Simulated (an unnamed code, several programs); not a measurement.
La2O3 (started from an entry of an open crystallographic database), relaxed with r2SCAN in the unnamed code (plane waves, PAW): space group P6/mmm (No. 191), hexagonal; a = 6.355 Å, c = 3.279 Å in the conventional setting, 22.93 Å³ an atom. Around La lie 6 O at 2.46 Å; around O lie 4 La at 2.46 Å. The cell was then scaled with its shape and fractional coordinates held, which makes it stiffer than a relaxed compression. No spin polarisation and no zero-point or thermal motion.

```csv
V (Å³/atom),E (meV/atom)
21.556,28.23
22.244,6.69
22.932,0.00
24.308,22.84
```

Problem. Pass a cubic E = c₀ + c₁u + c₂u² + c₃u³, with u = V − 22.760 Å³, through these points.

Solution. c₀ = 0.39, c₁ = -4.675, c₂ = 14.036, c₃ = -1.0658 (meV and Å³).

Problem. Where is the minimum, and what bulk modulus follows?

Solution. dE/du = 0 at u = +0.170, so V₀ = 22.93 Å³. B = V₀ d²E/dV² = 22.93 × (2c₂ + 6c₃u) = 22.93 × 26.987 = 619 meV/Å³, and 1 meV/Å³ is 0.16022 GPa: 99 GPa. A third-order Birch-Murnaghan fit to all five points gives 22.93 Å³ and 98 GPa.

Problem. Predict the energy and the pressure at the withheld volume, 23.620 Å³.

Solution. With u = +0.860: E ≈ 6.07 meV and P = −dE/dV ≈ -2.74 GPa. The run gives 6.00 meV and, from its stress, -2.73 GPa.

Cost: 5 of the runs behind this (r2SCAN single point; inputs of 5 atoms) needed 8.6 to 11 s of wall time each (median 11 s), on 2 threads of Arm Neoverse V2. Launch command: `dft run input.yaml --threads 2 --pin off --max-ram 3686MiB --backend cpu --events-out ev --progress --plain --runs-dir out`. The hosts were shared, and the unnamed code was a development build.
